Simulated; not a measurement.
# Structure relaxation of TiBr4

All numbers below come from an electronic-structure code, DFT PBE, scalar-relativistic, plane waves, PAW. Cutoff 420 eV, Γ-centred k mesh, Gaussian smearing, no spin polarisation in the final step.

The start is a database structure of TiBr4, space group Pa-3 (No. 205).

```
CELL_PARAMETERS angstrom
11.44447 0.00000 0.00000
0.00000 11.44447 0.00000
0.00000 0.00000 11.44447
ATOMIC_POSITIONS crystal
Ti 0.13065 0.13065 0.13065
Ti 0.36935 0.63065 0.13065
Ti 0.63065 0.36935 0.86935
Ti 0.13065 0.36935 0.63065
Ti 0.86935 0.86935 0.86935
Ti 0.36935 0.86935 0.63065
Ti 0.86935 0.63065 0.36935
Ti 0.63065 0.13065 0.36935
Br 0.75216 0.75216 0.75216
Br 0.01102 0.24792 0.01562
Br 0.24784 0.24784 0.24784
Br 0.25208 0.98438 0.51102
Br 0.24792 0.48438 0.51102
Br 0.24792 0.01562 0.01102
Br 0.74792 0.01562 0.48898
Br 0.48898 0.74792 0.01562
Br 0.48898 0.75208 0.51562
Br 0.75208 0.51562 0.48898
Br 0.24784 0.25216 0.74784
Br 0.98898 0.74792 0.48438
Br 0.51102 0.24792 0.48438
Br 0.25208 0.51562 0.01102
Br 0.01562 0.01102 0.24792
Br 0.75208 0.98438 0.98898
Br 0.98438 0.98898 0.75208
Br 0.51562 0.48898 0.75208
Br 0.25216 0.75216 0.74784
Br 0.74784 0.25216 0.75216
Br 0.98898 0.75208 0.98438
Br 0.51102 0.25208 0.98438
Br 0.48438 0.51102 0.24792
Br 0.74784 0.24784 0.25216
Br 0.74792 0.48438 0.98898
Br 0.48438 0.98898 0.74792
Br 0.51562 0.01102 0.25208
Br 0.01102 0.25208 0.51562
Br 0.25216 0.74784 0.24784
Br 0.75216 0.74784 0.25216
Br 0.01562 0.48898 0.74792
Br 0.98438 0.51102 0.25208
```

Steps on the 2×2×2 mesh (40 atoms). 6 of 9 steps are shown, and the free energy counts from the last. Trial steps that were taken back and renewals of the plane-wave basis can be among the rows.

| step | ΔF (meV/atom) | V (Å³/atom) | P (GPa) | largest force component (eV/Å) |
| --- | --- | --- | --- | --- |
| 1 | 15.7 | 37.47 | 0.90 | 0.055 |
| 2 | 3.4 | 42.80 | 0.35 | 0.052 |
| 3 | 1.5 | 45.06 | 0.07 | 0.005 |
| 5 | 0.4 | 46.17 | 0.07 | 0.007 |
| 6 | 0.1 | 47.36 | 0.03 | 0.002 |
| 9 | 0.0 | 49.20 | -0.01 | 0.002 |

A final relaxation ran on a 2×2×2 mesh. The relaxed crystal, Pa-3 (No. 205):

Space group Pa-3 (No. 205). a = 12.531 Å, b = 12.531 Å, c = 12.531 Å, α = 90.00°, β = 90.00°, γ = 90.00°
```json
{"atom": "Ti", "site": "8c", "symmetry": ".3.", "x": "0.1355", "y": "0.1355", "z": "0.1355"}
{"atom": "Br", "site": "8c", "symmetry": ".3.", "x": "0.7569", "y": "0.7569", "z": "0.7569"}
{"atom": "Br", "site": "24d", "symmetry": "1", "x": "0.0240", "y": "0.2431", "z": "0.0319"}
```

```yaml
Volume_per_atom: 49.2 Å³
Density: 2.5 g/cm³
Energy_over_the_elements: -1.241 eV/atom
Gap_on_the_2×2×2_mesh: 2.86 eV
```

The zero of energy is the elements' standard structures at the same level; no fitted shifts are applied.

The final run used a 2×2×2 mesh on its 40-atom cell and 0.02 eV smearing. No dispersion correction is applied, so the spacing between layers, chains or molecules is poorly fixed, and with it the volume and density.

Symmetry constrained the relaxation, so the result can be a saddle point.

Cost: 3 runs of about 21 core-minutes in all, on Intel Xeon 6975P-C (Granite Rapids) (shared hosts).